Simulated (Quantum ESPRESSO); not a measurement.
AlPt in Quantum ESPRESSO: tuning ranks

Input of the first run (ranks 56); the others differ in this setting and in those tied to it:

pw.in

```
&CONTROL
  calculation = 'scf'
  prefix = 'pwscf'
  outdir = './tmp'
  pseudo_dir = './pseudo'
  tprnfor = .true.
  tstress = .true.
  disk_io = 'nowf'
/
&SYSTEM
  ibrav = 0
  nat = 2
  ntyp = 2
  ecutwfc = 70
  nbnd = 17
  occupations = 'smearing'
  smearing = 'fd'
  degauss = 0.00734986
/
&ELECTRONS
  conv_thr = 4d-10
  electron_maxstep = 80
  mixing_beta = 0.5
/
ATOMIC_SPECIES
Pt   195.0840 78_Pt_18_2.2_2.4_pbe_n_v1.0.upf
Al    26.9815 13_Al_3_1.9_1.9_pbe_n_v1.0.upf
CELL_PARAMETERS angstrom
   3.0915460000    0.0000000000    0.0000000000
   0.0000000000    3.0915460000    0.0000000000
   0.0000000000    0.0000000000    3.0915460000
ATOMIC_POSITIONS crystal
Pt     0.4990670000    0.4901850000    0.5036350000
Al    -0.0354200000   -0.0198520000    0.0110830000
K_POINTS automatic
9 9 9 0 0 0
```

Potentials or basis: SPMS 1.0 PBE.

Command:

```bash
$ OMP_NUM_THREADS=1 mpirun -n 56 pw.x -nk 14 -in pw.in > pw.out
```

The cell isn't the ideal one: atoms moved at random, drawn with an rms of 0.1 Å.

The cell comes from a database or a generator and needn't be the stable form of this composition.

Hardware: Arm Neoverse N1.

```csv
ranks,energy less the last converged row (meV/atom),SCF cycles,wall time (s)
56,0.00,8,6
48,0.00,8,6.6
28,0.00,8,9.2
16,0.00,8,14
8,0.00,8,24
4,0.00,8,46
2,0.00,8,87
1,0.00,8,170
```

Fastest here: 56 (6 s), level within noise with 48; slowest of those that converged: 1 (170 s). These are single runs, one after another on one machine, so differences under about a fifth mean little.

Spin-orbit coupling is left out, which matters for the levels of Pt.

Quantum ESPRESSO was version 7.5.
